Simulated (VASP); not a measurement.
# TlCl (Fm-3m) in VASP: equation of state

Aim: energy against volume of TlCl in PBE, for its equilibrium volume and stiffness.

Program: VASP 6.6.1. These are calculated values, not measurements. Logs are shortened: lines on timing, memory, paths and dates and some standing lists are left out, and cuts for length are marked.

### 1 The structure

Symmetry: Fm-3m, No. 225, cubic system. The conventional cell has a = 6.439 Å, b = 6.439 Å, c = 6.439 Å, α = 90.00°, β = 90.00°, γ = 90.00°. Around Tl (site symmetry m-3m) lie 6 Cl at 3.22 Å. Around Cl (site symmetry m-3m) lie 6 Tl at 3.22 Å.

The cell comes from a database or a generator and needn't be the stable form of this composition.

### 2 Equation of state, PBE, 31.37 Å³/atom (volume scaled by 0.94)

Contents of INCAR:

```
SYSTEM = TlCl
PREC = Accurate
ENCUT = 520
EDIFF = 1E-7
ISMEAR = -1
SIGMA = 0.05
LREAL = .FALSE.
LASPH = .TRUE.
NELM = 60
ALGO = Normal
ISIF = 2
LWAVE = .FALSE.
LCHARG = .FALSE.
GGA = PE
NBANDS = 17
```

Contents of KPOINTS:

```
regular mesh
0
G
  7 7 7
  0 0 0
```

Contents of POSCAR:

```
TlCl
1.0
    0.0000000000      3.1538272051      3.1538272051
    3.1538272051      0.0000000000      3.1538272051
    3.1538272051      3.1538272051      0.0000000000
Tl Cl
1 1
Direct
    0.0000000000      0.0000000000      0.0000000000
    0.5000000000      0.5000000000      0.5000000000
```

Potentials or basis: VASP PAW PBE potentials, release 64 (Tl_d, Cl).

Launch:

```sh
> cat potpaw_PBE.64/Tl_d/POTCAR potpaw_PBE.64/Cl/POTCAR > POTCAR
> mpirun -np 1 vasp_std > vasp.out
```

OUTCAR:

```text
SYSTEM = TlCl
   PREC = Accurate
   ENCUT = 520
   EDIFF = 1E-7
   ISMEAR = -1
   LREAL = .FALSE.
   LASPH = .TRUE.
   NELM = 60
   ISIF = 2
   GGA = PE

 ion  position               nearest neighbor table
   1  0.000  0.000  0.000-   2 3.15   2 3.15   2 3.15   2 3.15   2 3.15   2 3.15
   2  0.500  0.500  0.500-   1 3.15   1 3.15   1 3.15   1 3.15   1 3.15   1 3.15

  LATTYP: Found a face centered cubic cell.
 ALAT       =     6.3076544102

  Lattice vectors:

 A1 = (   0.0000000000,   3.1538272051,   3.1538272051)
 A2 = (   3.1538272051,   0.0000000000,   3.1538272051)
 A3 = (   3.1538272051,   3.1538272051,   0.0000000000)

Analysis of symmetry for initial positions (statically):
=====================================================================
 Subroutine PRICEL returns:
 Original cell was already a primitive cell.

 Routine SETGRP: Setting up the symmetry group for a
 face centered cubic supercell.

 Subroutine GETGRP returns: Found 48 space group operations
 (whereof 48 operations were pure point group operations)
 out of a pool of 48 trial point group operations.

The static configuration has the point symmetry O_h .

Analysis of symmetry for dynamics (positions and initial velocities):
=====================================================================
 Subroutine PRICEL returns:
 Original cell was already a primitive cell.

 Routine SETGRP: Setting up the symmetry group for a
 face centered cubic supercell.

 Subroutine GETGRP returns: Found 48 space group operations
 (whereof 48 operations were pure point group operations)
 out of a pool of 48 trial point group operations.

The dynamic configuration has the point symmetry O_h .

 Subroutine INISYM returns: Found 48 space group operations
 (whereof 48 operations are pure point group operations),
 and found     1 'primitive' translations

----------------------------------------------------------------------------------------

                                     Primitive cell

  volume of cell :      62.7399

  direct lattice vectors                    reciprocal lattice vectors
     0.000000000  3.153827205  3.153827205    -0.158537538  0.158537538  0.158537538
     3.153827205  0.000000000  3.153827205     0.158537538 -0.158537538  0.158537538
     3.153827205  3.153827205  0.000000000     0.158537538  0.158537538 -0.158537538

  length of vectors
     4.460185207  4.460185207  4.460185207     0.274595071  0.274595071  0.274595071

  position of ions in fractional coordinates (direct lattice)
     0.000000000  0.000000000  0.000000000
     0.500000000  0.500000000  0.500000000

  ion indices of the primitive-cell ions
   primitive index   ion index
                 1           1
                 2           2

----------------------------------------------------------------------------------------

 KPOINTS: regular mesh

Automatic generation of k-mesh.
 Grid dimensions read from file:
 generate k-points for:    7    7    7

 Generating k-lattice:

  Cartesian coordinates                     Fractional coordinates (reciprocal lattice)
    -0.022648220  0.022648220  0.022648220     0.142857143  0.000000000  0.000000000
     0.022648220 -0.022648220  0.022648220     0.000000000  0.142857143  0.000000000
     0.022648220  0.022648220 -0.022648220     0.000000000  0.000000000  0.142857143

  Length of vectors
     0.039227867  0.039227867  0.039227867

  Shift w.r.t. Gamma in fractional coordinates (k-lattice)
     0.000000000  0.000000000  0.000000000

 Subroutine IBZKPT returns following result:
 ===========================================

 Found     20 irreducible k-points:

 Following reciprocal coordinates:
            Coordinates               Weight
  0.000000  0.000000  0.000000      1.000000
  0.142857  0.000000  0.000000      8.000000
  0.285714  0.000000  0.000000      8.000000
  0.428571  0.000000  0.000000      8.000000
  0.142857  0.142857  0.000000      6.000000
  0.285714  0.142857  0.000000     24.000000
[... 12 lines left out ...]
 -0.428571  0.428571  0.142857     24.000000
 -0.285714  0.428571  0.142857     24.000000
   k-points           NKPTS =     20   k-points in BZ     NKDIM =     20   number of bands    NBANDS=     17
   number of dos      NEDOS =    301   number of ions     NIONS =      2
   total plane-waves  NPLWV =  46656
   dimension x,y,z NGX =    36 NGY =   36 NGZ =   36
   dimension x,y,z NGXF=    72 NGYF=   72 NGZF=   72
   ions per type =               1   1
   NGX,Y,Z   is equivalent  to a cutoff of  13.42, 13.42, 13.42 a.u.
   NGXF,Y,Z  is equivalent  to a cutoff of  26.84, 26.84, 26.84 a.u.
 SYSTEM =  TlCl
   PREC   = accura    normal or accurate (medium, high low for compatibility)
   ISTART =      0    job   : 0-new  1-cont  2-samecut
   ICHARG =      2    charge: 1-file 2-atom 10-const
   ISPIN  =      1    spin polarized calculation?
   LNONCOLLINEAR =      F non collinear calculations
   LSORBIT =      F    spin-orbit coupling
   LASPH  =      T    aspherical Exc in radial PAW
   ENCUT  =  520.0 eV  38.22 Ry    6.18 a.u.   8.29  8.29  8.29*2*pi/ulx,y,z
   NELM   =     60;   NELMIN=  2; NELMDL= -5     # of ELM steps
   EDIFF  = 0.1E-06   stopping-criterion for ELM
   LREAL  =      F    real-space projection
   EDIFFG = 0.1E-05   stopping-criterion for IOM
   NSW    =      0    number of steps for IOM
   IBRION =     -1    ionic relax: 0-MD 1-quasi-New 2-CG
   NFREE  =      0    steps in history (QN), initial steepest desc. (CG)
   ISIF   =      2    stress and relaxation
   ISYM   =      2    0-nonsym 1-usesym 2-fastsym
   POTIM  = 0.5000    time-step for ionic-motion
   TEBEG  =    0.0;   TEEND  =   0.0 temperature during run
   PSTRESS=    0.0 pullay stress
   NELECT =      20.0000    total number of electrons
   NUPDOWN=      -1.0000    fix difference up-down
   EMIN   =  10.00;   EMAX   =-10.00  energy-range for DOS
   EFERMI =   0.00;   METHOD = LEGACY
   ISMEAR =    -1;   SIGMA  =   0.05  broadening in eV -4-tet -1-fermi 0-gaus
   EFERMI_NEDOS =   21; number of points for ismear=-14 and -15
   IALGO  =     38    algorithm
   IMIX   =      4    mixing-type and parameters
     AMIX     =   0.40;   BMIX     =  1.00
     AMIX_MAG =   1.60;   BMIX_MAG =  1.00
  volume/ion in A,a.u.               =      31.37       211.69
  Fermi-wavevector in a.u.,A,eV,Ry     =   1.118331  2.113339 17.016312  1.250664
  Thomas-Fermi vector in A             =   2.254961
   LORBIT       =      0    0 simple, 1 ext, 2 COOP (PROOUT), +10 PAW based schemes
   GGA     = PE    functional components
   LHFCALC =     F    Hartree Fock is set to
   AEXX    =    0.0000 exact exchange contribution
   IVDW    =     0    specifies the selected vdW correction
   LEPSILON=     F    determine dielectric tensor
   LRPA    =     F    only Hartree local field effects (RPA)
 non-spin polarized calculation
  energy-cutoff  :      520.00
  volume of cell :       62.74
 maximum number of plane-waves:      1716
 NGX is ok and might be reduce to    36
   NGX = 17   NGY = 17   NGZ = 17

 number of electron      20.0000000 magnetization

 Free energy of the ion-electron system (eV)
  ---------------------------------------------------
  ext. energy  EPLUGINS =         0.00000000
  ---------------------------------------------------
  free energy    TOTEN  =        -6.06229691 eV

  energy without entropy =       -6.06229691  energy(sigma->0) =       -6.06229691

 E-fermi :   3.1759     XC(G=0):  -8.4558

 val. band max:        2.1357707345   @ k =   0.4286   0.0000   0.0000
 cond. band min:       4.6799593481   @ k =   0.4286   0.0000   0.0000
 fundamental gap:      2.5441886137
 Fermi energy:         3.1758741285

 k-point     1 :       0.0000    0.0000    0.0000
  band No.  band energies     occupation
      1     -11.9634      2.00000
      2      -7.6319      2.00000
      3      -7.6319      2.00000
      4      -7.6319      2.00000
      5      -7.6091      2.00000
      6      -7.6091      2.00000
[... 9 lines left out ...]
     16      11.0997      0.00000
     17      12.4145      0.00000

 k-point     2 :       0.1429    0.0000    0.0000
  band No.  band energies     occupation
      1     -11.9263      2.00000
      2      -7.6323      2.00000
      3      -7.6294      2.00000
      4      -7.6294      2.00000
      5      -7.6125      2.00000
      6      -7.6125      2.00000
[... 9 lines left out ...]
     16      11.5100      0.00000
     17      13.6667      0.00000

 k-point     3 :       0.2857    0.0000    0.0000
  band No.  band energies     occupation
      1     -11.8404      2.00000
      2      -7.6476      2.00000
      3      -7.6476      2.00000
      4      -7.6344      2.00000
      5      -7.5958      2.00000
      6      -7.5958      2.00000
[... 9 lines left out ...]
     16      12.4090      0.00000
     17      15.1969      0.00000

 k-point     4 :       0.4286    0.0000    0.0000
  band No.  band energies     occupation
      1     -11.7690      2.00000
      2      -7.6656      2.00000
      3      -7.6656      2.00000
      4      -7.6381      2.00000
      5      -7.5788      2.00000
      6      -7.5788      2.00000
[... 9 lines left out ...]
     16      13.6427      0.00000
     17      14.1990      0.00000
[... 263 lines left out ...]
      1     -11.7696      2.00000
      2      -7.6400      2.00000
      3      -7.6244      2.00000
      4      -7.6139      2.00000
      5      -7.5761      2.00000
      6      -7.5476      2.00000
[... 9 lines left out ...]
     16      14.2835      0.00000
     17      14.9807      0.00000

 k-point    19 :      -0.4286    0.4286    0.1429
  band No.  band energies     occupation
      1     -11.7797      2.00000
      2      -7.6452      2.00000
      3      -7.6079      2.00000
      4      -7.5837      2.00000
      5      -7.5658      2.00000
      6      -7.5031      2.00000
[... 9 lines left out ...]
     16      14.8552      0.00000
     17      15.5720      0.00000

 k-point    20 :      -0.2857    0.4286    0.1429
  band No.  band energies     occupation
      1     -11.7673      2.00000
      2      -7.6308      2.00000
      3      -7.6193      2.00000
      4      -7.6045      2.00000
      5      -7.5660      2.00000
      6      -7.5047      2.00000
[... 9 lines left out ...]
     16      15.1278      0.00000
     17      15.3310      0.00000

------------------------ aborting loop because EDIFF is reached ----------------------------------------

  FORCE on cell =-STRESS in cart. coord.  units (eV):
  Direction    XX          YY          ZZ          XY          YZ          ZX
  --------------------------------------------------------------------------------------
  -------------------------------------------------------------------------------------
  Total        0.9371591      0.9371591      0.9371591      0.0000000     -0.0000000     -0.0000000
  in kB       23.9320682     23.9320682     23.9320682      0.0000000     -0.0000000     -0.0000000
  external PRESSURE =      23.9320682 kB  Pullay stress =       0.0000000 kB

 VOLUME and BASIS-vectors are now :
 -----------------------------------------------------------------------------
  energy-cutoff  :      520.00
  volume of cell :       62.74
      direct lattice vectors                 reciprocal lattice vectors
     0.000000000  3.153827205  3.153827205    -0.158537538  0.158537538  0.158537538
     3.153827205  0.000000000  3.153827205     0.158537538 -0.158537538  0.158537538
     3.153827205  3.153827205  0.000000000     0.158537538  0.158537538 -0.158537538

 POSITION                                       TOTAL-FORCE (eV/Angst)
 -----------------------------------------------------------------------------------
      0.00000      0.00000      0.00000         0.000000      0.000000     -0.000000
      3.15383      3.15383      3.15383         0.000000      0.000000      0.000000
 -----------------------------------------------------------------------------------
    total drift:                                0.000000      0.000000      0.000000

  FREE ENERGIE OF THE ION-ELECTRON SYSTEM (eV)
  ---------------------------------------------------
  free  energy   TOTEN  =        -6.0622969127 eV

  energy  without entropy=       -6.0622969127  energy(sigma->0) =       -6.06229691
```

Run time: 12 s. Hardware: 1 thread of Intel Xeon 6975P-C (Granite Rapids), shared host; peak memory 0.2 GiB.

What came out:

| Property | Result |
| --- | --- |
| Free energy | -6.0623 eV |
| Pressure | 2.4 GPa |
| Band gap on the k mesh | 2.54 eV, direct |

Caveat: spin-orbit coupling is left out, which as a rule narrows the gap of such compounds by several tenths of an eV; an odd mesh through Γ misses points on the zone boundary, where band edges often lie.

### 3 Equation of state, PBE, 32.04 Å³/atom (volume scaled by 0.96)

Contents of INCAR:

```
ALGO = Normal
EDIFF = 1E-7
ENCUT = 520
GGA = PE
ISIF = 2
ISMEAR = -1
LASPH = T
LCHARG = F
LREAL = F
LWAVE = F
NBANDS = 17
NELM = 100
PREC = Accurate
SIGMA = 0.05
```

Contents of KPOINTS:

```
k-points
0
Gamma
  7 7 7
```

Contents of POSCAR:

```
TlCl
1.0
    0.0000000000      3.1760379876      3.1760379876
    3.1760379876      0.0000000000      3.1760379876
    3.1760379876      3.1760379876      0.0000000000
Tl Cl
1 1
Direct
    0.0000000000      0.0000000000      0.0000000000
    0.5000000000      0.5000000000      0.5000000000
```

Potentials or basis: VASP PAW PBE potentials, release 64 (Tl_d, Cl).

Launch:

```sh
> cat potpaw_PBE.64/Tl_d/POTCAR potpaw_PBE.64/Cl/POTCAR > POTCAR
> mpirun -np 1 vasp_std > vasp.out
```

It took 12 s on 1 thread of Intel Xeon 6975P-C (Granite Rapids), shared host; peak memory 0.2 GiB.

The run converged. Its results:

```
Free energy            : -6.0803 eV
Pressure               : 1.8 GPa
Band gap on the k mesh : 2.61 eV, direct
```

Caveat: spin-orbit coupling is left out, which as a rule narrows the gap of such compounds by several tenths of an eV; an odd mesh through Γ misses points on the zone boundary, where band edges often lie.

### 4 Equation of state, PBE, 32.70 Å³/atom (volume scaled by 0.98)

Contents of INCAR:

```
PREC = Accurate
ENCUT = 520
EDIFF = 1E-7
ISMEAR = -1
SIGMA = 0.05
LREAL = F
LASPH = T
NELM = 80
ALGO = Normal
ISIF = 2
LWAVE = F
LCHARG = F
GGA = PE
NBANDS = 17
```

Contents of KPOINTS:

```
Automatic mesh
0
Gamma
  7 7 7
```

Contents of POSCAR:

```
TlCl
1.0
    0.0000000000      3.1979423901      3.1979423901
    3.1979423901      0.0000000000      3.1979423901
    3.1979423901      3.1979423901      0.0000000000
Tl Cl
1 1
Direct
    0.0000000000      0.0000000000      0.0000000000
    0.5000000000      0.5000000000      0.5000000000
```

Launch:

```sh
> cat potpaw_PBE.64/Tl_d/POTCAR potpaw_PBE.64/Cl/POTCAR > POTCAR
> mpirun -np 1 vasp_std > vasp.out
```

It took 13 s on 1 thread of Intel Xeon 6975P-C (Granite Rapids), shared host; peak memory 0.2 GiB.

It converged, with:

| Property | Result |
| --- | --- |
| Free energy | -6.0936 eV |
| Pressure | 1.3 GPa |
| Band gap on the k mesh | 2.67 eV, direct |

Caveat: spin-orbit coupling is left out, which as a rule narrows the gap of such compounds by several tenths of an eV; an odd mesh through Γ misses points on the zone boundary, where band edges often lie.

(Continued in part 2 of 2.)
